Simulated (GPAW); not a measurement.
# Ge (P6_3/mmc) in GPAW: notebook, part 2 of 2

GPAW 26.7.0. Earlier steps stand in the parts before.

## (3) Relaxation of cell and atoms, PBEsol

Input file run.py:

```python
from ase import Atoms
from ase.filters import FrechetCellFilter
from ase.io import write
from ase.optimize import BFGS
from gpaw import GPAW, PW, setup_paths

setup_paths.insert(0, '.')

atoms = Atoms(['Ge', 'Ge', 'Ge', 'Ge'],
              cell=[[3.9975858431, 0.0, 0.0],
                    [-1.9987929216, 3.462010894, 0.0],
                    [0.0, 0.0, 6.59937795]],
              scaled_positions=[[0.3333333333, 0.6666666667, 0.93709875],
                                [0.6666666667, 0.3333333333, 0.43709875],
                                [0.3333333333, 0.6666666667, 0.56290125],
                                [0.6666666667, 0.3333333333, 0.06290125]],
              pbc=True)

calc = GPAW(mode=PW(600),
            xc='PBEsol',
            kpts={'size': (7, 7, 4), 'gamma': True},
            occupations={'name': 'fermi-dirac', 'width': 0.05},
            nbands=18,
            convergence={'density': 1e-05, 'forces': 0.0001},
            maxiter=150,
            txt='gpaw.txt')
atoms.calc = calc
opt = BFGS(FrechetCellFilter(atoms), trajectory='relax.traj', logfile='-')
done = opt.run(fmax=0.02, steps=60)
calc.write('gs.gpw')
write('result.traj', atoms)
print('Converged:', done)
print('Cell:', atoms.cell.cellpar().round(4))
print('Volume:', round(atoms.get_volume(), 4))
print(atoms.get_scaled_positions().round(5))
```

Potentials or basis: PAW data sets generated in the run's folder for this functional, pw.

On the command line:

```bash
$ gpaw-setup -f PBEsol Ge
$ OMP_NUM_THREADS=1 python run.py
```

gpaw.txt:

```text
__  _  _
 | _ |_)|_||  |
 |__||  | ||/\| - 26.7.0

Input parameters:
  mode=PW(ecut=600.0),
  convergence={'density': 1e-05, 'forces': 0.0001},
  kpts=MonkhorstPack(size=(7, 7, 4), gamma=True),
  maxiter=150,
  nbands=18,
  occupations=Occupations(name='fermi-dirac', width=0.05),
  xc=XC(name='PBEsol')

Diagonalizing LCAO Hamiltonian
Converting LCAO to pw mode

        Ge

        Ge
            Ge

            Ge

Atoms  # Å, Bohr magnetons
|   | symbol |         x |        y |        z |    initial magnetic moments |
|---|--------|-----------|----------|----------|-----------------------------|
| 0 |     Ge | -0.000000 | 2.308007 | 6.184269 | ( 0.0000,  0.0000,  0.0000) |
| 1 |     Ge |  1.998793 | 1.154004 | 2.884580 | ( 0.0000,  0.0000,  0.0000) |
[... 666 lines left out ...]
|   | symbol |         x |        y |        z |    initial magnetic moments |
|---|--------|-----------|----------|----------|-----------------------------|
| 0 |     Ge | -0.000000 | 2.313130 | 6.182720 | ( 0.0000,  0.0000,  0.0000) |
| 1 |     Ge |  2.003230 | 1.156565 | 2.883877 | ( 0.0000,  0.0000,  0.0000) |
| 2 |     Ge | -0.000000 | 2.313130 | 3.713809 | ( 0.0000,  0.0000,  0.0000) |
| 3 |     Ge |  2.003230 | 1.156565 | 0.414966 | ( 0.0000,  0.0000,  0.0000) |

Unit cell  # Å
| periodic |         x |        y |         z |  lengths |     angles |
|----------|-----------|----------|-----------|----------|------------|
|      yes |  4.006460 | 0.000000 | -0.000000 | 4.006460 |  90.000000 |
|      yes | -2.003230 | 3.469696 | -0.000000 | 4.006460 |  90.000000 |
|      yes |  0.000000 | 0.000000 |  6.597686 | 6.597686 | 120.000000 |

Number of symmetries: 12
Symmetry operations  # r_c * U_cc + t_c -> r_c
|    | kind |            matrix            |
|----|------|------------------------------|
|  0 |  σ   |  1, 1, 0,  0,-1, 0,  0, 0, 1 |
|  1 |  S6  |  1, 1, 0, -1, 0, 0,  0, 0,-1 |
|  2 |  E   |  1, 0, 0,  0, 1, 0,  0, 0, 1 |
|  3 |  C2  |  1, 0, 0, -1,-1, 0,  0, 0,-1 |
|  4 |  C2  |  0, 1, 0,  1, 0, 0,  0, 0,-1 |
|  5 |  C3  |  0, 1, 0, -1,-1, 0,  0, 0, 1 |
|  6 |  S6  |  0,-1, 0,  1, 1, 0,  0, 0,-1 |
|  7 |  σ   |  0,-1, 0, -1, 0, 0,  0, 0, 1 |
|  8 |  σ   | -1, 0, 0,  1, 1, 0,  0, 0, 1 |
[... 177 lines left out ...]
Forces  # eV/Ang
|        x |        y |        z |
|----------|----------|----------|
| -0.00000 |  0.00000 |  0.01941 |  # Ge   0
|  0.00000 | -0.00000 |  0.01941 |  # Ge   1
| -0.00000 |  0.00000 | -0.01941 |  # Ge   2
|  0.00000 | -0.00000 | -0.01941 |  # Ge   3

# Writing to gs.gpw (mode='')
```

What came out:

| Property | Result |
| --- | --- |
| Free energy | -19.6263 eV |
| Relaxed volume | 22.93 Å³/atom |
| Relaxed cell | a = 4.006 Å, b = 4.006 Å, c = 6.598 Å, α = 90.00°, β = 90.00°, γ = 120.00° |
| Space group after relaxing (to 0.05 Å) | P6_3/mmc (No. 194) |
| Energy gained by relaxing | 0.2 meV/atom |
| Ionic steps | 4 |
| Pressure after relaxing | 0.0 GPa |
| Largest force after relaxing | 0.019 eV/Å |
| Band gap on the k mesh | 0.07 eV, indirect (least direct gap 0.15 eV) |

Forces in eV/Å, atoms in the order of the input:
```
Ge   0.000  0.000  0.019
Ge   0.000  0.000  0.019
Ge   0.000  0.000 -0.019
Ge   0.000  0.000 -0.019
```

The path:
```
step  energy change (eV)  largest force (eV/Å)  pressure (GPa)  volume (Å³)
   1              0.0000                0.0057            0.27        91.33
   2             -0.0001                0.0013            0.24        91.37
   3             -0.0006                0.0241            0.01        91.68
   4             -0.0006                0.0194           -0.01        91.72
```

Final structure:
```
Ge
1.0
     4.00646    0.00000    0.00000
    -2.00323    3.46970    0.00000
     0.00000    0.00000    6.59769
Ge
4
Direct
  0.33333 0.66667 0.93710
  0.66667 0.33333 0.43710
  0.33333 0.66667 0.56290
  0.66667 0.33333 0.06290
```

Caveat: the real-space grid changes only in steps as the cell moves; an odd mesh through Γ misses points on the zone boundary, where band edges often lie.

## (4) Relaxation of cell and atoms, PBEsol, target pressure 2 GPa, at which the enthalpy is minimised

run.py: that of step 3 with these lines changed.

```diff
@@ -4,2 +4,3 @@
 from ase.optimize import BFGS
+from ase.units import GPa
 from gpaw import GPAW, PW, setup_paths
@@ -27,3 +28,3 @@
 atoms.calc = calc
-opt = BFGS(FrechetCellFilter(atoms), trajectory='relax.traj', logfile='-')
+opt = BFGS(FrechetCellFilter(atoms, scalar_pressure=2 * GPa), trajectory='relax.traj', logfile='-')
 done = opt.run(fmax=0.02, steps=60)
```

On the command line:

```bash
$ gpaw-setup -f PBEsol Ge
$ OMP_NUM_THREADS=1 python run.py
```

Hardware: 1 thread of Arm Neoverse V1, shared host.

The run converged. Its results:

| Quantity | Value |
| --- | --- |
| Free energy | -19.6106 eV |
| Relaxed volume | 22.29 Å³/atom |
| Relaxed cell | a = 3.969 Å, b = 3.969 Å, c = 6.537 Å, α = 90.00°, β = 90.00°, γ = 120.00° |
| Space group after relaxing (to 0.05 Å) | P6_3/mmc (No. 194) |
| Energy change on relaxing (the enthalpy is what falls) | +3.8 meV/atom |
| Ionic steps | 4 |
| Pressure after relaxing | 2.0 GPa |
| Largest force after relaxing | 0.015 eV/Å |
| Band gap on the k mesh | none (metal or under the smearing width) |

Forces in eV/Å, atoms in the order of the input:
```
Ge   0.000  0.000  0.015
Ge   0.000  0.000  0.015
Ge   0.000  0.000 -0.015
Ge   0.000  0.000 -0.015
```

Stress tensor (GPa, compression positive):
```
2.04 0.00 0.00
0.00 2.04 0.00
0.00 0.00 1.92
```

The path:
```csv
step,energy change (eV),largest force (eV/Å),pressure (GPa),volume (Å³)
1,0.0000,0.0057,0.27,91.33
2,0.0005,0.0016,0.45,91.09
3,0.0165,0.0235,2.10,89.06
4,0.0150,0.0152,2.00,89.17
```

Final structure:
```cif
data_structure
_symmetry_space_group_name_H-M 'P 1'
_symmetry_Int_Tables_number 1
_cell_length_a 3.9688
_cell_length_b 3.9688
_cell_length_c 6.5367
_cell_angle_alpha 90.000
_cell_angle_beta 90.000
_cell_angle_gamma 120.000
_cell_volume 89.17
loop_
_atom_site_label
_atom_site_type_symbol
_atom_site_fract_x
_atom_site_fract_y
_atom_site_fract_z
_atom_site_occupancy
Ge1 Ge 0.33333 0.66667 0.93710 1
Ge2 Ge 0.66667 0.33333 0.43710 1
Ge3 Ge 0.33333 0.66667 0.56290 1
Ge4 Ge 0.66667 0.33333 0.06290 1
```

Levels at points of the mesh, in eV from the Fermi level:
```
           k point  band 4  band 5  band 6  band 7  band 8  band 9  band 10  band 11  band 12  band 13
(0.00, 0.00, 0.00)   -1.61   -1.61   -0.24   -0.16    0.06    0.06     0.17     2.15     2.15     2.71
(0.00, 0.00, 0.50)   -4.93   -0.96   -0.96   -0.96   -0.96    0.65     0.65     3.29     3.29     3.29
```

Caveat: the real-space grid changes only in steps as the cell moves.

## (5) Relaxation of cell and atoms, PBEsol, target pressure 5 GPa, at which the enthalpy is minimised

run.py: that of step 4 with these lines changed.

```diff
@@ -28,3 +28,3 @@
 atoms.calc = calc
-opt = BFGS(FrechetCellFilter(atoms, scalar_pressure=2 * GPa), trajectory='relax.traj', logfile='-')
+opt = BFGS(FrechetCellFilter(atoms, scalar_pressure=5 * GPa), trajectory='relax.traj', logfile='-')
 done = opt.run(fmax=0.02, steps=60)
```

On the command line:

```bash
$ gpaw-setup -f PBEsol Ge
$ OMP_NUM_THREADS=1 python run.py
```

Hardware: 1 thread of Arm Neoverse V1, shared host.

Results (log left out):

```yaml
Free_energy: -19.5449 eV
Relaxed_volume: 21.53 Å³/atom
Relaxed_cell: a = 3.923 Å, b = 3.923 Å, c = 6.462 Å, α = 90.00°, β = 90.00°, γ = 120.00°
Space_group_after_relaxing_to_0.05_Å: P6_3/mmc (No. 194)
Energy_change_on_relaxing_the_enthalpy_is_what_falls: +20.2 meV/atom
Ionic_steps: 4
Pressure_after_relaxing: 5.0 GPa
Largest_force_after_relaxing: 0.006 eV/Å
Band_gap_on_the_k_mesh: none (metal or under the smearing width)
```

Forces in eV/Å, atoms in the order of the input:
```
Ge   0.000  0.000  0.006
Ge   0.000  0.000  0.006
Ge   0.000  0.000 -0.006
Ge   0.000  0.000 -0.006
```

The path:
```csv
step,energy change (eV),largest force (eV/Å),pressure (GPa),volume (Å³)
1,0.0000,0.0057,0.27,91.33
2,0.0022,0.0019,0.76,90.68
3,0.1000,0.0106,5.59,85.54
4,0.0807,0.0058,4.96,86.13
```

Final structure:
```
CELL_PARAMETERS angstrom
3.92290 0.00000 0.00000
-1.96145 3.39733 0.00000
0.00000 0.00000 6.46245
ATOMIC_POSITIONS crystal
Ge 0.33333 0.66667 0.93707
Ge 0.66667 0.33333 0.43707
Ge 0.33333 0.66667 0.56293
Ge 0.66667 0.33333 0.06293
```

Levels at points of the mesh, in eV from the Fermi level:
```
           k point  band 5  band 6  band 7  band 8  band 9  band 10  band 11  band 12
(0.00, 0.00, 0.00)   -1.72   -0.30   -0.11    0.02    0.02     0.45     2.10     2.10
(0.00, 0.00, 0.50)   -1.05   -1.05   -1.05   -1.05    0.72     0.72     3.26     3.26
```

Caveat: the real-space grid changes only in steps as the cell moves.

## (6) Summary

```tsv
task	level	potentials or basis	cell	k mesh	cutoff (eV)	maxiter	convergence	optimizer	fmax	max steps	gap on the mesh (eV)	pressure (GPa)	largest force (eV/Å)
single point	LDA	the program's PAW data sets (release 1.2.1) made for this functional, pw	as given	6 × 6 × 4	450	120	default	-	-	-	0.17	-1.6	-
relaxation of cell and atoms	PBEsol	PAW data sets generated in the run's folder for this functional, pw	relaxed	7 × 7 × 4	600	150	density=1e-05 forces=0.0001	BFGS	0.02 eV/Å	60	0.07	0.0	0.02
relaxation of cell and atoms	PBEsol	PAW data sets generated in the run's folder for this functional, pw	relaxed to 2 GPa	7 × 7 × 4	600	150	density=1e-05 forces=0.0001	BFGS	0.02 eV/Å	60	none	2.0	0.02
relaxation of cell and atoms	PBEsol	PAW data sets generated in the run's folder for this functional, pw	relaxed to 5 GPa	7 × 7 × 4	600	150	density=1e-05 forces=0.0001	BFGS	0.02 eV/Å	60	none	5.0	0.01
```

Alike in all rows: no spin polarisation; smearing fermi-dirac 0.05 eV.

Caveats: the real-space grid changes only in steps as the cell moves (some runs); the cutoff is short for stress and forces, so pressures can be off by a GPa or more (some runs); an odd mesh through Γ misses points on the zone boundary, where band edges often lie (some runs).

Total energies depend on the potentials used, so only differences within one code and one set of settings carry meaning.
